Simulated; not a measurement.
## AlFe3H: a fit and a missing row

AlFe3H, Pm-3m, a = 3.681 Å. The structure is a Materials Project entry; whether it is the stable form wasn't checked. The program: PBE, PAW, 420 eV, Γ-centred 10×10×10 mesh on 5 atoms, Gaussian smearing 0.10 eV; collinear spin, largest moment 1.9 μB. Symmetry fixes shape and atoms, so the cell is only scaled; pressure is positive in compression.

```tsv
V (Å³/atom)	P (GPa)
8.781	30.01
9.080	21.06
9.380	12.90
9.679	5.91
9.978	0.02
10.278	?
10.577	-9.14
10.976	-13.53
```

**Question.** Take V0 = 9.978 Å³/atom, count pressures from its P0 = 0.02 GPa, fit the third-order Birch–Murnaghan form to the other rows, and predict the missing pressure.

**Answer.** With the Eulerian strain f = ½[(V0/V)^(2/3) − 1] and y = (P − P0)/[3f(1 + 2f)^(5/2)], the form is the line y = B0 + 1.5 B0 (B0′ − 4) f. Rows (f, y): 0.04446, 181.7; 0.03245, 184.7; 0.02103, 184.2; 0.01024, 182.3; -0.01906, 176.5; -0.03079, 172.0. Means f = 0.009722, y = 180.23; Σ(Δf)² = 0.004321, ΣΔfΔy = 0.6394; the slope is their ratio. y = 178.8 + 148.0 f GPa, so B0 = 178.8 GPa and B0′ = 4 + 2 × (148.0)/(3 × 178.8) = 4.55. At V = 10.278, f = -0.00978, y = 177.35 and P = -4.93 GPa. The run gave -4.94 GPa, so the fit is 0.01 GPa too high, within the rms miss on the fitted rows (0.27 GPa).

Only parallel moments were tried here.

Cost: 8 runs of about 2.6 core-minutes in all, on Arm Neoverse V2 (shared hosts).